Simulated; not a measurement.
A sound run on AlCr₂ (I4/mmm), start Cr2↑ Cr3↓ (DFT, PBE, PAW with the program's default frozen-core files, scalar-relativistic):

```yaml
crystal:
  lattice:
    - [-1.465389668, 1.465389668, 4.3128422586]
    - [1.465389668, -1.465389668, 4.3128422586]
    - [1.465389668, 1.465389668, -4.3128422586]
  atoms:
    - { symbol: Al, position: [0.0, 0.0, 0.0] }
    - { symbol: Cr, position: [0.31549273, 0.31549273, 0.0], spin: 3.0 }
    - { symbol: Cr, position: [0.68450727, 0.68450727, 0.0], spin: -3.0 }
magnetization:
  spin_polarized: true
kpoints:
  mp_grid: { grid: [12, 12, 12] }
scf:
  occupations: { method: fermi_dirac, width: 0.08 }
  lower_state_search: "off"
hamiltonian:
  xc: pbe
  pseudopotentials: { kind: paw }
output:
  forces: true
  stress: true
  eigenvalues: true
  populations: true
  write_density: true
  write_potential: true
  elf: true
  volumetric_format: npy
```

It converged in 20 iterations. The moments died out: the run ends unmagnetised. Pressure 4.03 GPa.

A copy of this input with one fault was run (output keys and an iteration cap apart), and the program printed:

```
Error: YAML parse error: error: line 26 column 11: expected string scalar
  --> <input>:26:11
   |
24 |   eigenvalues: true
25 |   populations: true
26 | accuracy: [1, 2]
   |           ^ expected string scalar
```

What kind of fault is it?

It is a value of the wrong type:
```diff
+  max_iter: 60
+accuracy: [1, 2]
```
